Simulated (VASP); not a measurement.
InAs: relaxation of cell and atoms with revPBE+D3

Crystal: InAs.

```
In As
1.0
     4.31140    0.00000    0.00000
    -2.15570    3.73378    0.00000
     0.00000    0.00000    7.08879
In As
2 2
Direct
  0.33333 0.66667 0.00059
  0.66667 0.33333 0.50059
  0.33333 0.66667 0.37491
  0.66667 0.33333 0.87491
```

Measurements of this composition are mostly on another form, of space group No. 216.

* Program: VASP 6.6.1
* Task: relaxation of cell and atoms
* Functional: revPBE
* Dispersion: D3
* Potentials or basis: VASP PAW PBE potentials, release 64 (In_d, As)
* Cutoff: 600 eV
* k mesh: 7 × 7 × 4
* Occupations: fermi-dirac, width 0.05 eV
* Spin: no spin polarisation
* Further INCAR settings: ALGO = Normal; EDIFF = 1e-06; IBRION = 2; EDIFFG = -0.01; NSW = 40; ISIF = 3

```yaml
Relaxed_volume: 28.91 Å³/atom
Relaxed_cell: a = 4.331 Å, b = 4.331 Å, c = 7.119 Å, α = 90.00°, β = 90.00°, γ = 120.00°
Space_group_after_relaxing_to_0.05_Å: P6_3mc (No. 186)
Energy_gained_by_relaxing: 0.8 meV/atom
Ionic_steps: 3
Pressure_after_relaxing: 0.0 GPa
Band_gap_on_the_k_mesh: none (metal or under the smearing width)
Dispersion_energy_per_atom: -0.375 eV
```

Forces in eV/Å, atoms in the order of the input:
```
In   0.000  0.000  0.002
In   0.000  0.000  0.002
As   0.000  0.000 -0.002
As   0.000  0.000 -0.002
```

The path:
```csv
step,energy change (eV),largest force (eV/Å),pressure (GPa),volume (Å³)
1,0.0000,0.0189,0.71,114.11
2,-0.0028,0.0045,-0.24,116.22
3,-0.0033,0.0023,-0.01,115.63
```

Final structure:
```xyz
4
Lattice="4.3309 0.0000 0.0000 -2.1655 3.7507 0.0000 0.0000 0.0000 7.1185" Properties=species:S:1:pos:R:3 pbc="T T T"
In    0.0000    2.5005    0.0048
In    2.1655    1.2502    3.5641
As    0.0000    2.5005    2.6682
As    2.1655    1.2502    6.2274
```

Levels at points of the mesh, in eV from the Fermi level:
| k point | band 15 | band 16 | band 17 | band 18 | band 19 | band 20 | band 21 | band 22 |
| --- | --- | --- | --- | --- | --- | --- | --- | --- |
| (0.00, 0.00, 0.00) | -1.01 | -0.35 | -0.12 | -0.02 | -0.02 | 0.69 | 3.74 | 3.74 |
| (0.00, 0.00, 0.50) | -0.57 | -0.57 | -0.57 | -0.57 | 1.22 | 1.22 | 4.37 | 4.37 |

It took 110 s on 1 thread of AMD EPYC 9R45 96-Core Processor (Zen 5), with other jobs on the host, peak memory 0.28 GiB.

Caveat: the PAW data sets were made with another functional, which shifts forces and pressure a little; pairwise dispersion overbinds metals, which lowers pressure and volume; this crystal is a semiconductor, whose small gap the functional closes, so the metal is an error of the method.
